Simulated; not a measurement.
**PdS2: competing structures**

The calculation used DFT PBE, scalar-relativistic, plane waves, PAW. All cells share a 420 eV cutoff and Γ-centred k meshes spaced at most about 0.3 Å⁻¹ (about 0.25 or finer for metals, 2π included). No spin polarisation.

Formation energies are uncorrected and refer to the elements' standard structures at the same level.

Temperature and zero-point effects are left out. Only the structures computed here compete, so a lower one can exist. Weakly bound directions are ill-defined at this level, which has no dispersion term (Pbca, P-3m1, P-6m2), and this can change margins and order among such cells. Kohn–Sham gaps at this level usually fall short of measured ones. The reference form of S is held partly by dispersion forces, which this level lacks.

Invented guesses and database cells were relaxed alike, and ends that match in structure were merged. ΔE counts from the first row. Coordination counts S atoms around Pd (those within 1.25 times the shortest such distance or 1.15 times the sum of covalent radii). The ends were matched against large subsets of the Crystallography Open Database and the Materials Project, so a missing match doesn't prove that a structure is unreported.

```csv
#,reached from,type and space group,atoms,Å³/atom,coordination,ΔE (meV/atom),gap on mesh (eV),in databases
1,a Materials Project cell,Pbca (No. 61),12,22.5,Pd 4,0,0.73,"Materials Project, matches COD"
2,a known structure type,"cadmium iodide, P-3m1 (No. 164)",3,23.4,Pd 6,107,0.91,-
3,NbS2 type (P-6m2),P-6m2 (No. 187),3,25.7,Pd 6,353,0.00,no match
```

The lowest: Space group Pbca (No. 61), orthorhombic, a = 5.492 Å, b = 5.586 Å, c = 8.806 Å. Around Pd lie 4 S at 2.33–2.34 Å; S is surrounded by 1 S at 2.11 Å and 2 Pd at 2.33–2.34 Å. Its energy over the elements is −0.289 eV/atom. It is a structure that the Crystallography Open Database (COD) lists.

Space group Pbca (No. 61). a = 5.492 Å, b = 5.586 Å, c = 8.806 Å, α = 90.00°, β = 90.00°, γ = 90.00°
```tsv
atom	site	symmetry	x	y	z
Pd	4a	-1	0.5000	0.0000	0.5000
S	8c	1	0.6053	0.1115	0.0714
```

The second: Space group P-3m1 (No. 164), trigonal, a = 3.555 Å, c = 6.406 Å. Pd is surrounded by 6 S at 2.40 Å; S has 3 Pd at 2.40 Å. Counting S atoms around Pd, the first has Pd 4 and the second has Pd 6. The first holds S–S pairs (shortest 2.11 Å); in the second the shortest S–S distance is 3.22 Å. Cells relaxed within their symmetry can be saddle points.

```cif
data_structure
_symmetry_space_group_name_H-M 'P-3m1'
_symmetry_Int_Tables_number 164
_cell_length_a 3.5547
_cell_length_b 3.5547
_cell_length_c 6.4060
_cell_angle_alpha 90.000
_cell_angle_beta 90.000
_cell_angle_gamma 120.000
_cell_volume 70.10
loop_
_atom_site_label
_atom_site_type_symbol
_atom_site_symmetry_multiplicity
_atom_site_Wyckoff_symbol
_atom_site_fract_x
_atom_site_fract_y
_atom_site_fract_z
_atom_site_occupancy
Pd1 Pd 1 a 0.00000 0.00000 0.00000 1
S1 S 2 d 0.33333 0.66667 0.19350 1
```

Some types were kept out of the candidates beforehand, so the set may lack a known form.
